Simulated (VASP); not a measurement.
A run of VASP 6.6.1:

POSCAR

```
HgS
1.0
    0.0000000000      2.9258500000      2.9258500000
    2.9258500000      0.0000000000      2.9258500000
    2.9258500000      2.9258500000      0.0000000000
Hg S
1 1
Direct
    0.0000000000      0.0000000000      0.0000000000
    0.7500000000      0.7500000000      0.7500000000
```

Contents of INCAR.step1:

```
SYSTEM = HgS
PREC = Accurate ; ENCUT = 600
EDIFF = 1E-5 ; ISMEAR = -1
SIGMA = 0.05 ; LREAL = .False.
LASPH = .True. ; NELM = 80
ALGO = Normal ; LWAVE = .True.
LCHARG = .False. ; GGA = PE
```

The input INCAR.step2:

```
SYSTEM = HgS
PREC = Accurate ; ENCUT = 600
EDIFF = 1E-7 ; ISMEAR = -1
SIGMA = 0.05 ; LREAL = .False.
LASPH = .True. ; NELM = 80
ALGO = Normal ; ISIF = 3
LWAVE = .False. ; LCHARG = .False.
GGA = PS ; LHFCALC = .True.
AEXX = 0.25 ; PRECFOCK = Normal
IBRION = 2 ; NSW = 60
EDIFFG = -0.01 ; ISTART = 1
```

The input KPOINTS:

```
Automatic mesh
0
Gamma
  4 4 4
  0 0 0
```

Potentials or basis: VASP PAW PBE potentials, release 64 (Hg, S).

Run with:

```bash
$ cat potpaw_PBE.64/Hg/POTCAR potpaw_PBE.64/S/POTCAR > POTCAR
$ cp INCAR.step1 INCAR
$ mpirun -np 1 vasp_std > vasp.out
$ cp INCAR.step2 INCAR
$ mpirun -np 1 vasp_std > vasp.out
```

Hardware: 1 thread of Intel(R) Xeon(R) Platinum 8259CL CPU @ 2.50GHz (Skylake/Cascade Lake), on a shared host.

**Question.** Estimate the wall time of this run.

**Answer.** Run time: 46 min on 1 thread of Intel(R) Xeon(R) Platinum 8259CL CPU @ 2.50GHz (Skylake/Cascade Lake), on a shared host, peak memory 0.23 GiB. Counts: scf iterations 31, k points 8, ion steps 3.
